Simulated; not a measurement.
# Property card for InGa3N4

Level of theory: DFT PBEsol, scalar-relativistic, plane waves, PAW.

Cutoff 420 eV; k points 12×12×4 on the computed 8-atom cell (Γ-centred); Gaussian smearing, width 0.02 eV; no spin polarisation.

The structure is relaxed at this level of theory with its symmetry kept. Whether it is the stable form of this composition wasn't checked.

Space group P3m1 (No. 156). a = 3.264 Å, b = 3.264 Å, c = 10.713 Å, α = 90.00°, β = 90.00°, γ = 120.00°
```json
{"atom": "In", "site": "1a", "symmetry": "3m.", "x": "0.0000", "y": "0.0000", "z": "0.9979"}
{"atom": "Ga", "site": "1c", "symmetry": "3m.", "x": "0.6667", "y": "0.3333", "z": "0.2594"}
{"atom": "Ga", "site": "1c", "symmetry": "3m.", "x": "0.6667", "y": "0.3333", "z": "0.7380"}
{"atom": "Ga", "site": "1a", "symmetry": "3m.", "x": "0.0000", "y": "0.0000", "z": "0.4986"}
{"atom": "N", "site": "1c", "symmetry": "3m.", "x": "0.6667", "y": "0.3333", "z": "0.0798"}
{"atom": "N", "site": "1c", "symmetry": "3m.", "x": "0.6667", "y": "0.3333", "z": "0.5561"}
{"atom": "N", "site": "1a", "symmetry": "3m.", "x": "0.0000", "y": "0.0000", "z": "0.3167"}
{"atom": "N", "site": "1a", "symmetry": "3m.", "x": "0.0000", "y": "0.0000", "z": "0.7954"}
```

Q: Formation energy from the elements' standard states (uncorrected)?

A: -0.382 eV/atom.

Q: Kohn–Sham band gap?

A: 0.68 eV, direct at Γ.

Q: Löwdin character of the top 1 eV of the valence band?

A: N 2p 88 %.

Q: Löwdin character of the lowest 1 eV of the conduction band?

A: N 2s 30 %, N 2p 28 %, Ga 4s 18 %, In 5s 11 %.

Q: Electron masses at the edge by Cartesian direction of the standard setting (m_e; degenerate bands sorted by energy; no spin-orbit coupling)?

A: x: 0.11; y: 0.11; z: 0.11.

Q: Hole masses at the edge by Cartesian direction of the standard setting (m_e; degenerate bands sorted by energy; no spin-orbit coupling)?

A: x: 1.9, 0.14; y: 1.9, 0.14; z: 7.5, 7.5.

Q: Bulk modulus?

A: 169 GPa.

Q: Its pressure derivative?

A: 4.4.

Q: Bader charges (e)?

A: In (1 in the cell) 1.42, Ga (1 in the cell) 1.55, Ga (1 in the cell) 1.52, Ga (1 in the cell) 1.53, N (1 in the cell) -1.47, N (1 in the cell) -1.53, N (1 in the cell) -1.52, N (1 in the cell) -1.49.

Timing: 13 of the runs behind this needed 1.2 s to 2.6 min of wall time each (median 67 s), on 1 to 4 threads of Arm Neoverse V1 (where recorded). Among them: PBEsol cell relaxation, 57 s on 4 threads; PBEsol fixed-volume relaxation (7 runs), 65 s to 1.8 min each on 2 threads; PBEsol single point, 2.6 min on 2 threads. Launch command of the longest: `dft run input.yaml --threads 2 --pin off --max-ram 5120MiB --backend cpu --events-out ev --progress --plain --runs-dir out`. This isn't a like-for-like benchmark. Some hosts were shared, and the program was a development build.
